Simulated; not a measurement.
Input and command of a calculation (plane waves; scalar-relativistic PAW potentials unless the input names others):

```yaml
crystal:
  lattice:
    - [6.6974025492, 0.0, 0.0]
    - [0.0, 6.6974025492, 0.0]
    - [0.0, 0.0, 3.6070281186]
  atoms:
    - { symbol: Hf, position: [0.6738642686, 0.8261357314, 0.5] }
    - { symbol: Hf, position: [0.8261357314, 0.3261357314, 0.5] }
    - { symbol: Hf, position: [0.3261357314, 0.1738642686, 0.5] }
    - { symbol: Hf, position: [0.1738642686, 0.6738642686, 0.5] }
    - { symbol: Hf, position: [0.5, 0.5, 0.0] }
    - { symbol: Hf, position: [0.0, 0.0, 0.0] }
    - { symbol: Si, position: [0.6238117757, 0.1238117757, 0.0] }
    - { symbol: Si, position: [0.8761882243, 0.6238117757, 0.0] }
    - { symbol: Si, position: [0.1238117757, 0.3761882243, 0.0] }
    - { symbol: Si, position: [0.3761882243, 0.8761882243, 0.0] }
basis:
  ecutwfc: 420
kpoints:
  mp_grid: { grid: [6, 6, 12] }
hamiltonian:
  Xc: pbesol
scf:
  occupations: { method: gaussian, width: 0.15 }
  max_iter: 60
output:
  forces: true
  eigenvalues: true
  stress: true
```

```bash
dft run input.yaml --threads 2 --pin off --max-ram 5120MiB --backend cpu --events-out ev --progress --plain --runs-dir out
```

Task: Will this input run?

Result: The program refuses it, because of a misspelt key (the key hamiltonian.xc typed as Xc). With the key spelt rightly it is accepted.

Abridged log:
```
Error: YAML parse error: error: line 22 column 3: unknown field `Xc`, expected one of xc, dispersion, noncollinear_xc, pseudopotentials, hubbard, deformation_potential_offset, integrals
  --> <input>:22:3
   |
20 |   mp_grid: { grid: [6, 6, 12] }
21 | hamiltonian:
22 |   Xc: pbesol
   |   ^ unknown field `Xc`, expected one of xc, dispersion, noncollinear_xc, pseudopotentials, hubbard, deformation_potential_offset, integrals
23 | scf:
24 |   occupations: { method: gaussian, width: 0.15 }
   |
```